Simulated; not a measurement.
A plane-wave DFT run (scalar-relativistic PAW potentials unless the input names others): input and command.

```yaml
crystal:
  lattice:
    - [5.1218344823, 0.0, 0.00836564]
    - [0.0, 8.5813494416, 0.0]
    - [-0.4941859494, 0.0, 11.5277900903]
  atoms:
    - { symbol: H, position: [0.9417252297, 0.3031058325, 0.1499001499] }
    - { symbol: H, position: [0.0582747703, 0.8031058325, 0.3500998501] }
    - { symbol: H, position: [0.0582747703, 0.6968941675, 0.8500998501] }
    - { symbol: H, position: [0.9417252297, 0.1968941675, 0.6499001499] }
    - { symbol: H, position: [0.5561555677, 0.1786505724, 0.3274324728] }
    - { symbol: H, position: [0.4438444323, 0.6786505724, 0.1725675272] }
    - { symbol: H, position: [0.4438444323, 0.8213494276, 0.6725675272] }
    - { symbol: H, position: [0.5561555677, 0.3213494276, 0.8274324728] }
    - { symbol: H, position: [0.7239394519, 0.3622271445, 0.3361058401] }
    - { symbol: H, position: [0.2760605481, 0.8622271445, 0.1638941599] }
    - { symbol: H, position: [0.2760605481, 0.6377728555, 0.6638941599] }
    - { symbol: H, position: [0.7239394519, 0.1377728555, 0.8361058401] }
    - { symbol: C, position: [0.765105147, 0.2421765041, 0.1748528525] }
    - { symbol: C, position: [0.234894853, 0.7421765041, 0.3251471475] }
    - { symbol: C, position: [0.234894853, 0.7578234959, 0.8251471475] }
    - { symbol: C, position: [0.765105147, 0.2578234959, 0.6748528525] }
    - { symbol: C, position: [0.7321063324, 0.2419952242, 0.3046049255] }
    - { symbol: C, position: [0.2678936676, 0.7419952242, 0.1953950745] }
    - { symbol: C, position: [0.2678936676, 0.7580047758, 0.6953950745] }
    - { symbol: C, position: [0.7321063324, 0.2580047758, 0.8046049255] }
    - { symbol: Cl, position: [0.4927673129, 0.346351431, 0.1097127091] }
    - { symbol: Cl, position: [0.5072326871, 0.846351431, 0.3902872909] }
    - { symbol: Cl, position: [0.5072326871, 0.653648569, 0.8902872909] }
    - { symbol: Cl, position: [0.4927673129, 0.153648569, 0.6097127091] }
    - { symbol: Cl, position: [0.7796226248, 0.0502692565, 0.1159499065] }
    - { symbol: Cl, position: [0.2203773752, 0.5502692565, 0.3840500935] }
    - { symbol: Cl, position: [0.2203773752, 0.9497307435, 0.8840500935] }
    - { symbol: Cl, position: [0.7796226248, 0.4497307435, 0.6159499065] }
    - { symbol: Cl, position: [0.0060440118, 0.150685872, 0.3789296711] }
    - { symbol: Cl, position: [0.9939559882, 0.650685872, 0.1210703289] }
    - { symbol: Cl, position: [0.9939559882, 0.849314128, 0.6210703289] }
    - { symbol: Cl, position: [0.0060440118, 0.349314128, 0.8789296711] }
basis:
  ecutwfc: 420
kpoints:
  mp_grid: { grid: [4, 4, 2] }
hamiltonian:
  xc: pbe
  dispersion: d3bj
scf:
  occupations: { method: gaussian, width: 0.02 }
  max_iter: 2.5
output:
  forces: true
  eigenvalues: true
  stress: true
```

```bash
dft run input.yaml --threads 8 --pin off --max-ram 16384MiB --backend cpu --events-out ev --progress --plain --runs-dir out
```

**Question.** Will this input run?

**Answer.** The program refuses it, because of a value of the wrong type (scf.max_iter: not typed → 2.5). Without that key it is accepted.

Abridged log:
```
Error: YAML parse error: error: line 48 column 13: invalid u64
  --> <input>:48:13
   |
46 | scf:
47 |   occupations: { method: gaussian, width: 0.02 }
48 |   max_iter: 2.5
   |             ^ invalid u64
49 | output:
50 |   forces: true
   |
```